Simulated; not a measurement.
SnPt3:

```
CELL_PARAMETERS angstrom
4.00000 0.00000 0.00000
0.00000 4.00000 0.00000
0.00000 0.00000 4.00000
ATOMIC_POSITIONS crystal
Pt 0.50000 0.50000 0.00000
Pt 0.50000 0.00000 0.50000
Pt 0.00000 0.50000 0.50000
Sn 0.00000 0.00000 0.00000
```

Base run:

| Quantity | Value |
| --- | --- |
| Program | unnamed code |
| Functional | r2SCAN |
| Potentials or basis | all-electron LAPW, scalar-relativistic |
| Cutoff | 239 eV |
| Density cutoff | 957 eV |
| Basis error allowed | 0.002 eV/atom |
| k mesh | 7 × 7 × 7 |
| Occupations | fermi-dirac, width 0.05 eV |
| Spin | no spin polarisation |

Its results: pressure 4.4 GPa.

**Question.** The run is repeated on the same cell with these changes: functional from r2SCAN to PBEsol. What comes out?

**Answer.** Pressure 1.0 GPa.

Not every run made on this cell is shown here.

Of two timed runs behind this (inputs of 4 atoms), the shorter took 32 s of wall time and the longer 34 s, on 2 threads of Intel Xeon Platinum 8259CL (Skylake/Cascade Lake). The hosts were shared, and the program was a development build.
